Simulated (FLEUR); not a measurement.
# AlPt (Pm-3m) in FLEUR: notebook, part 2 of 2

FLEUR MaX-R8.1 (later development tree). Earlier steps stand in the parts before.

### 3 Equation of state, SCAN, 13.89 Å³/atom (volume scaled by 0.94)

Changes to inp.xml since step 2:

```diff
@@ -6,3 +6,3 @@
    <calculationSetup>
-      <cutoffs Kmax="5.16" Gmax="16.0" GmaxXC="16.0" numbands="0"/>
+      <cutoffs Kmax="5.33" Gmax="16.5" GmaxXC="16.5" numbands="0"/>
       <scfLoop itmax="80" minDistance="0.0001" maxIterBroyd="30" imix="Anderson" alpha="0.05" precondParam="0.0" spinf="2.0" sdNocoIR="T"/>
@@ -27,3 +27,3 @@
       <xi:include xmlns:xi="http://www.w3.org/2001/XInclude" href="sym.xml"> </xi:include>
-      <bulkLattice scale="1.0">
+      <bulkLattice scale="0.9795861087">
          <bravaisMatrix>
@@ -37,3 +37,3 @@
       <species name="Platinum (Pt)" element="Pt" atomicNumber="78">
-         <mtSphere radius="2.62" gridPoints="879" logIncrement="0.015"/>
+         <mtSphere radius="2.53" gridPoints="879" logIncrement="0.015"/>
          <atomicCutoffs lmax="10" lnonsphr="10"/>
@@ -54,3 +54,3 @@
       <species name="Aluminum (Al)" element="Al" atomicNumber="13">
-         <mtSphere radius="1.9" gridPoints="629" logIncrement="0.018"/>
+         <mtSphere radius="1.84" gridPoints="629" logIncrement="0.018"/>
          <atomicCutoffs lmax="8" lnonsphr="8"/>
```

Potentials or basis: all-electron, FLAPW.

On the command line:

```bash
$ inpgen -f crystal.txt -profile fastHighL
$ # inp.xml edited to the form shown
$ fleur_MPI
```

Wall time 62 s (1 thread of Arm Neoverse V2, shared host); peak memory 0.09 GiB.

The run converged. Its results:

```yaml
Free_energy: -508551.9580 eV
Band_gap_on_the_k_mesh: none (metal or under the smearing width)
Valence_electrons_inside_the_program's_atomic_spheres: Pt 16.87; Al 8.61 (radii Pt 2.53, Al 1.84 bohr)
```

Caveat: the meta-GGA is that of a development version, with a GGA for the radial functions and cores and without core tails.

### 4 Equation of state, SCAN, 14.18 Å³/atom (volume scaled by 0.96)

Changes to inp.xml since step 3:

```diff
@@ -27,3 +27,3 @@
       <xi:include xmlns:xi="http://www.w3.org/2001/XInclude" href="sym.xml"> </xi:include>
-      <bulkLattice scale="0.9795861087">
+      <bulkLattice scale="0.9864848297">
          <bravaisMatrix>
```

On the command line:

```bash
$ inpgen -f crystal.txt -profile fastHighL
$ # inp.xml edited to the form shown
$ fleur_MPI
```

It took 71 s on 1 thread of Arm Neoverse V2, shared host; peak memory 0.09 GiB.

Results (log left out):

```yaml
Free_energy: -508551.9598 eV
Band_gap_on_the_k_mesh: none (metal or under the smearing width)
Valence_electrons_inside_the_program's_atomic_spheres: Pt 16.83; Al 8.60 (radii Pt 2.53, Al 1.84 bohr)
```

Caveat: the meta-GGA is that of a development version, with a GGA for the radial functions and cores and without core tails.

### 5 Equation of state, SCAN, 14.77 Å³/atom

Changes to inp.xml since step 4:

```diff
@@ -27,3 +27,3 @@
       <xi:include xmlns:xi="http://www.w3.org/2001/XInclude" href="sym.xml"> </xi:include>
-      <bulkLattice scale="0.9864848297">
+      <bulkLattice scale="1.0000000000">
          <bravaisMatrix>
```

On the command line:

```bash
$ inpgen -f crystal.txt -profile fastHighL
$ # inp.xml edited to the form shown
$ fleur_MPI
```

Run time: 72 s. Hardware: 1 thread of Arm Neoverse V2, shared host; peak memory 0.09 GiB.

The run converged. Its results:

```yaml
Free_energy: -508551.9166 eV
Band_gap_on_the_k_mesh: none (metal or under the smearing width)
Valence_electrons_inside_the_program's_atomic_spheres: Pt 16.77; Al 8.57 (radii Pt 2.53, Al 1.84 bohr)
```

Caveat: the meta-GGA is that of a development version, with a GGA for the radial functions and cores and without core tails.

### 6 Equation of state, SCAN, 15.36 Å³/atom (volume scaled by 1.04)

Changes to inp.xml since step 5:

```diff
@@ -27,3 +27,3 @@
       <xi:include xmlns:xi="http://www.w3.org/2001/XInclude" href="sym.xml"> </xi:include>
-      <bulkLattice scale="1.0000000000">
+      <bulkLattice scale="1.0131594038">
          <bravaisMatrix>
```

Potentials or basis: all-electron, FLAPW.

On the command line:

```bash
$ inpgen -f crystal.txt -profile fastHighL
$ # inp.xml edited to the form shown
$ fleur_MPI
```

Run time: 76 s. Hardware: 1 thread of Arm Neoverse V2, shared host; peak memory 0.09 GiB.

It converged, with:

| Property | Result |
| --- | --- |
| Free energy | -508551.8219 eV |
| Band gap on the k mesh | none (metal or under the smearing width) |
| Valence electrons inside the program's atomic spheres | Pt 16.71; Al 8.55 (radii Pt 2.53, Al 1.84 bohr) |

Caveat: the meta-GGA is that of a development version, with a GGA for the radial functions and cores and without core tails.

### 7 Equation of state, SCAN, 15.66 Å³/atom (volume scaled by 1.06)

Changes to inp.xml since step 6:

```diff
@@ -27,3 +27,3 @@
       <xi:include xmlns:xi="http://www.w3.org/2001/XInclude" href="sym.xml"> </xi:include>
-      <bulkLattice scale="1.0131594038">
+      <bulkLattice scale="1.0196128224">
          <bravaisMatrix>
```

On the command line:

```bash
$ inpgen -f crystal.txt -profile fastHighL
$ # inp.xml edited to the form shown
$ fleur_MPI
```

Run time: 78 s. Hardware: 1 thread of Arm Neoverse V2, shared host; peak memory 0.09 GiB.

It converged, with:

```
Free energy                                           : -508551.7589 eV
Band gap on the k mesh                                : none (metal or under the smearing width)
Valence electrons inside the program's atomic spheres : Pt 16.68; Al 8.54 (radii Pt 2.53, Al 1.84 bohr)
```

Caveat: the meta-GGA is that of a development version, with a GGA for the radial functions and cores and without core tails.

### 8 Equation of state, SCAN

This step only gathers the single runs of the series.

Results:

| Property | Result |
| --- | --- |
| Equilibrium volume | 14.07 Å³/atom |
| Bulk modulus | 220 GPa |

Energy against volume, from the lowest point:
| volume (Å³/atom) | energy (meV/atom) |
| --- | --- |
| 13.888 | 0.89 |
| 14.183 | 0.00 |
| 14.774 | 21.62 |
| 15.365 | 68.96 |
| 15.660 | 100.44 |

Caveat: the meta-GGA is that of a development version, with a GGA for the radial functions and cores and without core tails. Spin-orbit coupling is left out, which matters for the levels of Pt.
